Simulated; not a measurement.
**GdPd3 under changes of volume**

One of the cells (16.979 Å³/atom); the others are scaled copies at fixed shape and fractional positions:

```xyz
4
Lattice="4.0800 0.0000 0.0000 0.0000 4.0800 0.0000 0.0000 0.0000 4.0800" Properties=species:S:1:pos:R:3 pbc="T T T"
Gd    0.0000    0.0000    0.0000
Pd    2.0400    2.0400    0.0000
Pd    2.0400    0.0000    2.0400
Pd    0.0000    2.0400    2.0400
```

| Quantity | Value |
| --- | --- |
| Program | unnamed code |
| Functional | PBEsol |
| Potentials or basis | built-in PAW |
| Cutoff | 420 eV (not typed: the program's choice for these potentials) |
| k mesh | 7 × 7 × 7 |
| Occupations | fermi-dirac, width 0.05 eV |
| Spin | collinear spin, ferromagnetic start |
| Starting moments | [7.0, 0.0, 0.0, 0.0] μB |

```tsv
volume (Å³/atom)	energy over the lowest point (meV/atom)	pressure (GPa)
15.961	25.32	9.3
16.300	9.57	5.5
16.640	1.42	2.2
16.979	0.00	-0.8
17.319	4.57	-3.5
17.659	?	?
17.998	28.99	-7.9
```

Question: What does the run at 17.659 Å³/atom give?

Answer: Energy over the lowest point 14.43 meV/atom; pressure -5.8 GPa.

Worked out: A Birch-Murnaghan fit of order 3 (a polynomial in V^(-2/3)) to the other rows has its minimum at 16.88 Å³/atom with B0 = V·E''(V) = 145 GPa and B' = 5.0. It gives 14.45 meV/atom at 17.659 Å³/atom, against the run's 14.43, and -dE/dV = -5.8 GPa, against -5.8.

Energies are extrapolated to zero smearing.

Caveats: without U or exact exchange the f levels are misplaced, which can shift volumes; the PAW data sets come from PBE, with cores solved anew for the run's functional, which leaves a small shift of forces and pressure.

Run times: 7 timed runs behind this (PBEsol single point; inputs of 4 atoms) took 8.1 to 10 s of wall time each (median 8.5 s), on 2 threads of Arm Neoverse V1. Launch command: `dft run input.yaml --threads 2 --pin off --max-ram 5632MiB --backend cpu --events-out ev --progress --plain --runs-dir out`. The hosts were shared, and the program was a development build.
